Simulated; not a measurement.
# HgTe (Coloradoite) (F-43m): notebook

Aim: see how the results for HgTe (Coloradoite) move with the level of theory and the settings. Levels: BLYP, PBE. Tasks: relaxation of cell and atoms, single point.

Program: an electronic-structure code. These are calculated values, not measurements. Logs are shortened: lines on timing, memory, paths and dates and some standing lists are left out, and cuts for length are marked.

**1. The structure**

Symmetry: F-43m, No. 216, cubic system. The conventional cell has a = 6.429 Å, b = 6.429 Å, c = 6.429 Å, α = 90.00°, β = 90.00°, γ = 90.00°. Hg (site symmetry -43m) is surrounded by 4 Te at 2.78 Å. Te (site symmetry -43m) is surrounded by 4 Hg at 2.78 Å.

**2. Relaxation of cell and atoms, BLYP**

input.yaml reads:

```yaml
crystal:
  lattice:
    - [0.0, 3.2145, 3.2145]
    - [3.2145, 0.0, 3.2145]
    - [3.2145, 3.2145, 0.0]
  atoms:
    - { symbol: Hg, position: [0.0, 0.0, 0.0] }
    - { symbol: Te, position: [0.75, 0.75, 0.75] }
hamiltonian:
  xc: blyp
  pseudopotentials: { kind: paw }
kpoints:
  mp_grid: { grid: [7, 7, 7] }
scf:
  occupations: { method: fermi_dirac, width: 0.05 }
output:
  forces: true
  stress: true
  write_density: true
  write_potential: true
  elf: true
  volumetric_format: npy
relax:
  f_tol: 0.01
  max_steps: 40
  cell: { stress_tol: 0.05 }
```

Potentials or basis: built-in PAW.

Command:

```
$ dft run input.yaml --threads 2 --pin off --max-ram 5632MiB --backend cpu --events-out ev --progress --plain --runs-dir out
```

The program printed:

```text
Warning: RAYON_NUM_THREADS=2 ignored (pool sized by the plan → 2); use --threads N
Engine: dft, x86_64-unknown-linux-gnu
Pseudopotentials: kind: paw
Pseudopotential: Hg, paw, valence charge 20, recommended cutoff 420 eV (normal), Hg.paw
Pseudopotential: Te, paw, valence charge 16, recommended cutoff 420 eV (normal), Te.paw
Functional definition: BLYP
  parameter beta = 0.0042
  parameter a = 0.04918
  parameter b = 0.132
  parameter c = 0.2533
  parameter d = 0.349
  exchange = b88_x(beta = beta)
  correlation = lyp_c(a = a, b = b, c = c, d = d)
Crystal: 2 atoms, lattice volume = 66.431 Å³
Basis set: ecut = 420 eV, 1291 PW (Γ), exchange–correlation on 64×64×64 points (8 copies of the dense FFT grid, shifted against one another)
Bands: 22, of which v1, the nominal top of the filled ones, is band 18 counted from 1 (17 counted from 0)
Symmetry: 24 space group operations
Space group: F-43m (ITA 216), of the structure as read, at distance tolerance 4.1e-5 Å
k-points: 20 of 343 (time reversal used)
Non-local potential: Hg, projectors of the file, l = 0: 3, l = 1: 2, l = 2: 2, l = 3: 1
Non-local potential: Te, projectors of the file, l = 0: 2, l = 1: 2, l = 2: 2, l = 3: 2
PAW form: soft (Blöchl's): semilocal exchange-correlation on the pseudo side does not see the compensation charge
PAW frozen core: Hg, regenerated for the run's functional, and the local potential with it (the file was generated under x = pbe(κ = 0.804, μ = 0.2195149727645171), c = pbe(β = 0.06672455060314922))
PAW frozen core: Te, regenerated for the run's functional, and the local potential with it (the file was generated under x = pbe(κ = 0.804, μ = 0.2195149727645171), c = pbe(β = 0.06672455060314922))
PAW one-centre angular grid: Hg, 590 points (default); XC on 64 Gauss nodes
PAW one-centre angular grid: Te, 590 points (default); XC on 64 Gauss nodes
Initial density: superposition of atomic densities (neutral atoms: chi_scale 0, normalization atom), corrected by the library's trained network
Initial wavefunctions: pseudopotential atomic-orbital guess
Functional: x = b88, c = lyp
SCF iter   1: F=—  HF=-20838.213686 eV  |F-HF|=—  |Δ(HF+E_count)|=         —  Δρ=3.36e-3  dr2=3.59e-3  ethr=1.77e-3  ⟨swp⟩=6.0  Hψ=2094  notcnv=0
preconditioner: auto → none  [insulator: Δε(μ)=0.710 eV  Ē_g=10.734 eV  σ=0.050 eV  W_gap=0.69  n_scr=14 (ndim 8)  ℏωp=19.3 eV  f_vac=0.179  D(μ)=0.08/eV (n_scr^D=0)  ε∞_Penn≈4.2]
SCF iter   2: F=—  HF=-20838.213303 eV  |F-HF|=—  |Δ(HF+E_count)|=   3.83e-4  Δρ=1.54e-3  dr2=6.08e-4  ethr=9.98e-6  ⟨swp⟩=2.0  Hψ=770  notcnv=0
SCF iter   3: F=—  HF=-20838.213405 eV  |F-HF|=—  |Δ(HF+E_count)|=   1.02e-4  Δρ=3.35e-4  dr2=9.68e-5  ethr=1.69e-6  ⟨swp⟩=2.1  Hψ=695  notcnv=0
SCF iter   4: F=—  HF=-20838.213383 eV  |F-HF|=—  |Δ(HF+E_count)|=   2.22e-5  Δρ=1.06e-4  dr2=5.43e-6  ethr=2.69e-7  ⟨swp⟩=2.1  Hψ=627  notcnv=0
SCF iter   5: F=—  HF=-20838.213382 eV  |F-HF|=—  |Δ(HF+E_count)|=   1.72e-7  Δρ=3.06e-5  dr2=5.78e-7  ethr=1.51e-8  ⟨swp⟩=2.0  Hψ=781  notcnv=0
SCF iter   6: F=-20838.213383 eV  HF=-20838.213383 eV  |F-HF|=1.01e-9  |Δ(HF+E_count)|=   1.88e-8  Δρ=5.86e-6  dr2=1.37e-8  ethr=2.78e-10  ⟨swp⟩=9.0  Hψ=2850  notcnv=0
SCF 1 converged in 6 iterations: F = -20838.213383 eV  dr2 = 1.37e-8
relax step   1: F+E_penalty+E_count = -20838.21338251 eV  Δ(F+E_penalty+E_count) = +0.000e0 eV  max|allowed force component| = 8.674e-17 eV/Å  Δτ_max = 0.0000 Å  P = +7.835 GPa  Ω = 66.431 Å³  (6 SCF iters, dr2 threshold 1.00e-7 eV, accepted)
Crystal: 2 atoms, lattice volume = 76.628 Å³
Basis set: ecut = 420 eV, 1459 PW (Γ), exchange–correlation on 64×64×64 points (8 copies of the dense FFT grid, shifted against one another)
Initial density: handed on by an earlier stage of this run
Initial wavefunctions: those handed on with the density
iter 1 solved again at ethr=6.21e-5 eV; its pass at ethr=3.10e-3 eV (dr2=2.24e-2 eV) is discarded
[... 18 lines left out ...]
relax step   3: F+E_penalty+E_count = -20838.48167675 eV  Δ(F+E_penalty+E_count) = -1.025e-2 eV  max|allowed force component| = 1.937e-17 eV/Å  Δτ_max = 0.0000 Å  P = +0.344 GPa  Ω = 78.855 Å³  energy of the carried Pulay correction = -2.684e-3 eV  (4 SCF iters, dr2 threshold 2.00e-7 eV, accepted)
Crystal: 2 atoms, lattice volume = 79.854 Å³
iter 1 solved again at ethr=2.97e-7 eV; its pass at ethr=3.10e-3 eV (dr2=1.07e-4 eV) is discarded
SCF iter   1: F=—  HF=-20838.482566 eV  |F-HF|=—  |Δ(HF+E_count)|=         —  Δρ=3.23e-4  dr2=1.34e-4  ethr=2.97e-7  ⟨swp⟩=3.3  Hψ=2706  notcnv=0
preconditioner: auto → none  [insulator: Δε(μ)=0.497 eV  Ē_g=9.890 eV  σ=0.050 eV  W_gap=0.76  n_scr=14 (ndim 8)  ℏωp=17.6 eV  f_vac=0.236  D(μ)=0.10/eV (n_scr^D=0)  ε∞_Penn≈4.2]
SCF iter   2: F=—  HF=-20838.482530 eV  |F-HF|=—  |Δ(HF+E_count)|=   3.55e-5  Δρ=1.52e-4  dr2=2.32e-5  ethr=2.97e-7  ⟨swp⟩=2.0  Hψ=602  notcnv=0
SCF iter   3: F=—  HF=-20838.482525 eV  |F-HF|=—  |Δ(HF+E_count)|=   5.72e-6  Δρ=6.36e-5  dr2=2.51e-6  ethr=6.45e-8  ⟨swp⟩=2.0  Hψ=610  notcnv=0
SCF iter   4: F=-20838.482525 eV  HF=-20838.482525 eV  |F-HF|=1.77e-8  |Δ(HF+E_count)|=   4.35e-7  Δρ=1.01e-5  dr2=5.36e-8  ethr=5.56e-10  ⟨swp⟩=7.3  Hψ=2997  notcnv=0
SCF 4 converged in 4 iterations: F = -20838.482525 eV  dr2 = 5.36e-8
relax step   4: F+E_penalty+E_count = -20838.48252523 eV  Δ(F+E_penalty+E_count) = -8.485e-4 eV  max|allowed force component| = 7.228e-18 eV/Å  Δτ_max = 0.0000 Å  P = -0.005 GPa  Ω = 79.854 Å³  energy of the carried Pulay correction = -2.880e-3 eV  (4 SCF iters, dr2 threshold 2.00e-7 eV, accepted)
Basis set: ecut = 420 eV, 1471 PW (Γ), exchange–correlation on 72×72×72 points (8 copies of the dense FFT grid, shifted against one another)
Initial wavefunctions: pseudopotential atomic-orbital guess (no wavefunctions were taken with the density)
iter 1 solved again at ethr=1.20e-7 eV; its pass at ethr=3.10e-3 eV (dr2=4.31e-5 eV) is discarded
SCF iter   1: F=—  HF=-20838.475134 eV  |F-HF|=—  |Δ(HF+E_count)|=         —  Δρ=5.29e-4  dr2=8.73e-6  ethr=1.20e-7  ⟨swp⟩=4.0  Hψ=3313  notcnv=0
preconditioner: auto → none  [insulator: Δε(μ)=0.498 eV  Ē_g=9.883 eV  σ=0.050 eV  W_gap=0.76  n_scr=14 (ndim 8)  ℏωp=17.6 eV  f_vac=0.236  D(μ)=0.10/eV (n_scr^D=0)  ε∞_Penn≈4.2]
SCF iter   2: F=—  HF=-20838.481868 eV  |F-HF|=—  |Δ(HF+E_count)|=   6.73e-3  Δρ=2.63e-4  dr2=1.93e-6  ethr=2.43e-8  ⟨swp⟩=3.0  Hψ=824  notcnv=0
SCF iter   3: F=—  HF=-20838.484691 eV  |F-HF|=—  |Δ(HF+E_count)|=   2.82e-3  Δρ=3.67e-5  dr2=3.08e-7  ethr=5.36e-9  ⟨swp⟩=3.0  Hψ=883  notcnv=0
SCF iter   4: F=—  HF=-20838.484733 eV  |F-HF|=—  |Δ(HF+E_count)|=   4.12e-5  Δρ=1.36e-5  dr2=6.23e-8  ethr=8.55e-10  ⟨swp⟩=2.3  Hψ=713  notcnv=0
SCF iter   5: F=—  HF=-20838.484738 eV  |F-HF|=—  |Δ(HF+E_count)|=   5.25e-6  Δρ=5.44e-6  dr2=9.35e-9  ethr=1.73e-10  ⟨swp⟩=2.0  Hψ=600  notcnv=0
SCF iter   6: F=—  HF=-20838.484739 eV  |F-HF|=—  |Δ(HF+E_count)|=   9.23e-7  Δρ=1.07e-6  dr2=4.16e-10  ethr=2.60e-11  ⟨swp⟩=2.0  Hψ=614  notcnv=0
SCF iter   7: F=—  HF=-20838.484739 eV  |F-HF|=—  |Δ(HF+E_count)|=   3.46e-8  Δρ=2.17e-7  dr2=2.94e-11  ethr=1.16e-12  ⟨swp⟩=2.0  Hψ=622  notcnv=0
SCF iter   8: F=-20838.484739 eV  HF=-20838.484739 eV  |F-HF|=1.09e-11  |Δ(HF+E_count)|=  4.80e-10  Δρ=2.57e-8  dr2=5.91e-13  ethr=1.00e-12  ⟨swp⟩=6.0  Hψ=1938  notcnv=0
SCF 5 converged in 8 iterations: F = -20838.484739 eV  dr2 = 5.91e-13
relax step   5: F+E_penalty+E_count = -20838.48473880 eV  Δ(F+E_penalty+E_count) = -2.214e-3 eV  max|allowed force component| = 1.879e-17 eV/Å  Δτ_max = 0.0000 Å  P = -0.003 GPa  Ω = 79.854 Å³  stress off target by 2.84e-3 GPa  SCF on the basis re-selected at this cell (its energy is not comparable with the rows above)  (8 SCF iters)
basis re-selected at this cell: Δ(F+E_penalty+E_count) = -2.214e-3 eV, ΔP = +0.002 GPa vs the last step (what re-selecting the basis moved, of the pressure what is left beyond the Pulay correction that the steps carried, after the strain that the cell walked since its last selection, with what the two solves' SCF thresholds leave and, on support functions, any second-order correction that the steps lacked; it is no measure of the basis error at this ecutwfc). The dense FFT grid was sized anew with the basis: this SCF ran on 36×36×36 points, the steps before it on 32×32×32, so part of this shift can come from that change (see relax.cell in the input reference). This SCF's stress stands 2.84e-3 GPa from its target on what of the cell is left free (relax.cell.stress_tol is 5.00e-2 GPa) and its largest allowed force component is 1.88e-17 eV/Å (relax.f_tol is 1.00e-2 eV/Å): within both
SCF converged after 8 iterations
Free energy (F): -20838.484739 eV
Harris-Foulkes:  -20838.484739 eV  (|F-HF|=1.09e-11)
Internal energy: -20838.483797 eV  (E = F + TS)
E sigma→0 (E₀):  -20838.484268 eV
Entropy (-TS):   -0.000942 eV (-0.471 meV/atom)
Fermi energy:    6.687317 eV
--- Per-component energies (eV) ---
  E_band       = -825.787430
  E_kinetic    = 783.070170
  E_local      = -5158.530775  (includes V_loc(G=0)·N_el)
  E_nonlocal   = -242.849014
  E_hartree    = 2483.006147
  E_xc         = -339.037603
  E_vxc        = -358.092858  (∫ρ·V_xc dr)
  E_paw        = -14655.825691  (= ΣΔE_a)
  E_vpaw       = -815.397971  (= ΣTr[D̂ρ^β])
  E_aug_tail   = 0.000680  (compensation charges beyond the density's cutoff)
  E_ewald      = -3708.440324
  E_core_change = 0.122613  (= ΣΔE_core)
  E_smearing   = -0.000942  (= −TS)
  E_closure    = 0.000000  (closes the sum)
  Σ components = -20838.484739   (vs F -20838.484739, Δ=0.00e0)
--- Forces (eV/Å), atoms counted from 1 ---
  atom   1  Hg    -0.00000000    -0.00000000     0.00000000
  atom   2  Te     0.00000000    -0.00000000    -0.00000000
  max |Σ_I F_I| component: 3.06e-17 eV/Å
--- Stress (GPa, compression-positive) ---
       -0.002842      -0.000000      -0.000000
       -0.000000      -0.002842       0.000000
       -0.000000       0.000000      -0.002842
  P = ⅓ Tr σ = -0.0028 GPa (-0.028 kbar)
--- Band table (eV; the first three rows and the last of 20) ---
  k-point 0: bands = ["-107.7580", "-56.1397", "-56.1397", "-56.1397", "-29.6038", "-29.6038", "-29.6038", "-29.5998", "-29.5998", "-4.3693", "0.1040", "0.1040", "0.1040", "0.4486", "0.4486", "5.4227", "6.6287", "6.6287", "6.6287", "11.1453", "11.1453", "11.1453"]
  k-point 1: bands = ["-107.7580", "-56.1397", "-56.1397", "-56.1397", "-29.6038", "-29.6038", "-29.6038", "-29.5998", "-29.5998", "-4.3024", "0.1221", "0.1221", "0.1438", "0.4474", "0.4474", "4.5548", "6.4801", "6.4801", "7.1272", "11.0210", "11.3663", "11.3663"]
  k-point 2: bands = ["-107.7580", "-56.1398", "-56.1397", "-56.1397", "-29.6039", "-29.6037", "-29.6037", "-29.5998", "-29.5998", "-4.1453", "0.1591", "0.1591", "0.2987", "0.4503", "0.4503", "3.2788", "6.1832", "6.1832", "7.3459", "11.7137", "11.7137", "11.7306"]
  k-point 19: bands = ["-107.7580", "-56.1398", "-56.1398", "-56.1397", "-29.6039", "-29.6038", "-29.6036", "-29.5998", "-29.5997", "-3.8732", "0.2537", "0.2737", "0.4106", "0.4485", "0.7909", "2.0573", "4.5775", "5.1027", "9.0559", "11.1740", "12.2065", "13.3798"]
--- Relaxed structure (4 steps of the walk, 4 accepted, 1 SCFs on fresh bases) ---
  F+E_penalty+E_count = -20838.48473880 eV   max|allowed force component| = 1.879e-17 eV/Å   (the final SCF, on the basis selected at the relaxed cell)
  cell:  # Å, volume = 79.8538 Å³
    - [-2.4418737701062796e-33, 3.417867778257619, 3.417867778257619]
    - [3.417867778257619, 3.568717469878001e-33, 3.417867778257619]
    - [3.417867778257619, 3.417867778257619, 2.9572728259481887e-33]
  atoms:
    - { symbol: Hg, position: [-9.136858501137142e-34, 1.0135422271753225e-33, -4.543465156303169e-34] }
    - { symbol: Te, position: [0.75, 0.75, 0.75] }
```

Wall time 34 s (2 threads of Intel Xeon at 2.50GHz (Skylake/Cascade Lake), shared host); peak memory 0.42 GiB.

Results:

```
Free energy                            : -20838.4847 eV
Relaxed volume                         : 39.93 Å³/atom
Relaxed cell                           : a = 4.834 Å, b = 4.834 Å, c = 4.834 Å, α = 60.00°, β = 60.00°, γ = 60.00°
Space group after relaxing (to 0.05 Å) : F-43m (No. 216)
Energy gained by relaxing              : 135.7 meV/atom
Ionic steps                            : 5
Pressure after relaxing                : 0.0 GPa
Band gap on the k mesh                 : none (metal or under the smearing width)
```

Step by step:
```csv
step,energy change (eV),largest force (eV/Å),volume (Å³)
1,0.0000,0.0000,66.43
2,-0.2580,0.0000,76.63
3,-0.2683,0.0000,78.85
4,-0.2691,0.0000,79.85
5,-0.2714,0.0000,79.85
```

Final structure:
```cif
data_structure
_symmetry_space_group_name_H-M 'P 1'
_symmetry_Int_Tables_number 1
_cell_length_a 4.8336
_cell_length_b 4.8336
_cell_length_c 4.8336
_cell_angle_alpha 60.000
_cell_angle_beta 60.000
_cell_angle_gamma 60.000
_cell_volume 79.85
loop_
_atom_site_label
_atom_site_type_symbol
_atom_site_fract_x
_atom_site_fract_y
_atom_site_fract_z
_atom_site_occupancy
Hg1 Hg 0.00000 0.00000 0.00000 1
Te1 Te 0.75000 0.75000 0.75000 1
```

Levels at points of the mesh, in eV from the Fermi level:
```
           k point  band 16  band 17  band 18  band 19  band 20  band 21
(0.00, 0.00, 0.00)    -1.26    -0.06    -0.06    -0.06     4.46     4.46
```

Caveat: the volume moved by over 15 %; the plane-wave basis is chosen anew once the cell has moved, so the energies of steps on either side of that aren't comparable; the volume moved by +20 % from the deposited cell, more than functionals usually miss; the PAW data sets come from PBE, with cores solved anew for the run's functional, which leaves a small shift of forces and pressure. The run has no spin-orbit coupling, so splittings on Hg, Te are missing.

**3. Single point, PBE**

input.yaml reads:

```yaml
crystal:
  lattice:
    - [0.0, 3.2145, 3.2145]
    - [3.2145, 0.0, 3.2145]
    - [3.2145, 3.2145, 0.0]
  atoms:
    - { symbol: Hg, position: [0.0, 0.0, 0.0] }
    - { symbol: Te, position: [0.75, 0.75, 0.75] }
hamiltonian:
  xc: pbe
  pseudopotentials: { kind: paw }
kpoints:
  mp_grid: { grid: [7, 7, 7] }
scf:
  occupations: { method: gaussian, width: 0.012 }
output:
  forces: true
  stress: true
  eigenvalues: true
  write_density: true
  write_potential: true
  elf: true
  volumetric_format: npy
```

Potentials or basis: built-in PAW.

Command:

```
$ dft run input.yaml --threads 2 --pin off --max-ram 5632MiB --backend cpu --events-out ev --progress --plain --runs-dir out
```

Run time: 6.4 s. Hardware: 2 threads of Intel Xeon at 2.50GHz (Skylake/Cascade Lake), shared host; peak memory 0.37 GiB.

Results (log left out):

| Item | Value |
| --- | --- |
| Free energy | -20793.6534 eV |
| Pressure | 4.6 GPa |
| Band gap on the k mesh | none (metal or under the smearing width) |

Levels at points of the mesh, in eV from the Fermi level:
```csv
k point,band 16,band 17,band 18,band 19,band 20,band 21
"(0.00, 0.00, 0.00)",-0.68,0.00,0.00,0.00,4.21,4.21
```
